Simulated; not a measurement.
Input and command of a plane-wave DFT calculation:

```yaml
crystal:
  lattice:
    - [0.0, 2.0919560339, 2.0919560339]
    - [2.0919560339, 0.0, 2.0919560339]
    - [2.0919560339, 2.0919560339, 0.0]
  atoms:
    - { symbol: V, position: [0.0, 0.0, 0.0] }
    - { symbol: O, position: [0.5, 0.5, 0.5] }
basis:
  ecutwfc: 420
kpoints:
  mp_grid: { grid: [18, 18, 18] }
hamiltonian:
  xc: pbe
scf:
  occupations: { method: gaussian, width: 0.1 }
output:
  forces: true
  stress: true
  eigenvalues: true
relax:
  adjacent_minimum: "off"
  f_tol: 0.005
  max_steps: 80
  cell: { stress_tol: 0.05 }
```

```bash
dft run input.yaml --threads 2 --pin off --max-ram 5120MiB --backend cpu --events-out ev --progress --plain --runs-dir out
```

Processor: Arm Neoverse V2, 2 threads, on a host shared with other jobs.

**Question.** How long does it run, and how much memory does it take?

**Answer.** About 5.6 s on 2 threads of Arm Neoverse V2, on a shared host, peak memory 0.34 GiB. It solves 14 bands at 195 k points (the mesh reduced by the symmetry that the task leaves, which can be less than the crystal's) with about 339 plane waves (on the last cell), in 20 SCF iterations over 3 ionic steps.
